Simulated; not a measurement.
All cells below were computed with r2SCAN (plane-wave PAW, no spin polarisation, atoms fixed as given).

Problem. Rank them by the largest positive Bader charge, smallest first.
A.
YGe2Rh2 (500 eV, 9×9×9 mesh on the cell that ran, as a rule the primitive one, gaussian 0.275 eV)
```
Ge Y Rh
1.0
     0.00000    4.18576    0.00000
     4.18576    0.00000    0.00000
     2.09288    2.09288   -4.96849
Ge Y Rh
2 1 2
Direct
  0.37500 0.37500 0.25000
  0.62500 0.62500 0.75000
  0.00000 0.00000 0.00000
  0.75000 0.25000 0.50000
  0.25000 0.75000 0.50000
```
B.
CaB6 (500 eV, 6×6×6 mesh on the cell that ran, as a rule the primitive one, fermi-dirac 0.1 eV)
```
Ca B
1.0
     4.12078    0.00000    0.00000
     0.00000    4.12078    0.00000
     0.00000    0.00000    4.12078
Ca B
1 6
Cartesian
  2.0604 2.0604 2.0604
  0.0000 0.0000 1.2074
  0.0000 0.0000 2.9134
  1.2074 0.0000 0.0000
  2.9134 0.0000 0.0000
  0.0000 1.2074 0.0000
  0.0000 2.9134 0.0000
```
C.
Al2CdS4 (500 eV, 6×6×6 mesh on the cell that ran, as a rule the primitive one, fermi-dirac 0.1 eV)
```cif
data_structure
_symmetry_space_group_name_H-M 'I-4'
_symmetry_Int_Tables_number 82
_cell_length_a 5.5543
_cell_length_b 5.5543
_cell_length_c 10.3220
_cell_angle_alpha 90.000
_cell_angle_beta 90.000
_cell_angle_gamma 90.000
_cell_volume 318.44
loop_
_atom_site_label
_atom_site_type_symbol
_atom_site_symmetry_multiplicity
_atom_site_Wyckoff_symbol
_atom_site_fract_x
_atom_site_fract_y
_atom_site_fract_z
_atom_site_occupancy
S1 S 8 g 0.23000 0.77000 0.36500 1
Al1 Al 2 d 0.50000 0.00000 0.25000 1
Al2 Al 2 b 0.50000 0.50000 0.00000 1
Cd1 Cd 2 a 0.00000 0.00000 0.00000 1
```

Solution. B (+1.58 e), A (+1.79 e), C (+2.34 e).

Origins: YGe2Rh2, a known structure type with other elements, at an estimated volume; CaB6, a database entry at a rescaled volume; Al2CdS4, a known structure type with other elements, at an estimated volume. Caveats for one or more cells: wide smearing; the gap is not wide against the smearing.

Time and hardware: 3 timed runs behind this (inputs of 5 to 7 atoms) took 31 s to 2.1 min of wall time each, on one thread of Intel Xeon 6975P-C (Granite Rapids) or Intel Xeon Platinum 8375C (Ice Lake). Launch command: `dft run input.yaml --threads 1 --pin off --max-ram 2560MiB --backend cpu --events-out ev --progress --plain --runs-dir out`. The hosts were shared with other jobs. The program was a development build.
